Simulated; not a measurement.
Crystal: EuMn2P2.

```
CELL_PARAMETERS angstrom
4.14300 0.00000 0.00000
-2.07150 3.58794 0.00000
0.00000 0.00000 7.03400
ATOMIC_POSITIONS crystal
Eu 0.00000 0.00000 0.00000
Mn 0.66667 0.33333 0.38000
Mn 0.33333 0.66667 0.62000
P 0.66667 0.33333 0.74000
P 0.33333 0.66667 0.26000
```

Base run:

- Program: an electronic-structure code
- Functional: PBEsol
- Potentials or basis: built-in PAW
- Cutoff: 420 eV (not typed: the program's choice for these potentials)
- k mesh: 8 × 8 × 4
- Occupations: fermi-dirac, width 0.05 eV
- Spin: collinear spin, ferromagnetic start
- Starting moments: [7.0, 4.0, 4.0, 0.0, 0.0] μB
- Hubbard terms: Eu f U = 2 eV, Mn d U = 2 eV

Its results: band gap on the k mesh none (metal or under the smearing width); pressure -2.2 GPa; net moment 16.21 μB per cell; site moments Eu +6.80; Mn +4.12; P -0.02 μB; largest force 0.407 eV/Å.

Q: The run is repeated on the same cell with these changes: hubbard terms from Eu f U = 2 eV, Mn d U = 2 eV to Eu f U = 4 eV, Mn d U = 4 eV. What comes out?

A: Band gap on the k mesh none (metal or under the smearing width); pressure 1.8 GPa; net moment 16.75 μB per cell; site moments Eu +6.88; Mn +4.31; P -0.03 μB; largest force 0.563 eV/Å.

Caveats: the magnetic or orbital state may not be the lowest; spin-orbit coupling is left out, which moves the levels of the heavy elements; only a ferromagnetic start was run, and an antiferromagnetic order may lie lower in energy; the PAW data sets come from PBE, with cores solved anew for the run's functional, which leaves a small shift of forces and pressure.

Of two timed runs behind this (PBEsol+U band structure; inputs of 5 atoms), the shorter took 15 s of wall time and the longer 19 s, on 2 threads of Intel Xeon 6975P-C (Granite Rapids). Launch command: `dft run input.yaml --threads 2 --pin off --max-ram 5632MiB --backend cpu --events-out ev --progress --plain --runs-dir out`. The hosts were shared with other jobs. The program was a development build.
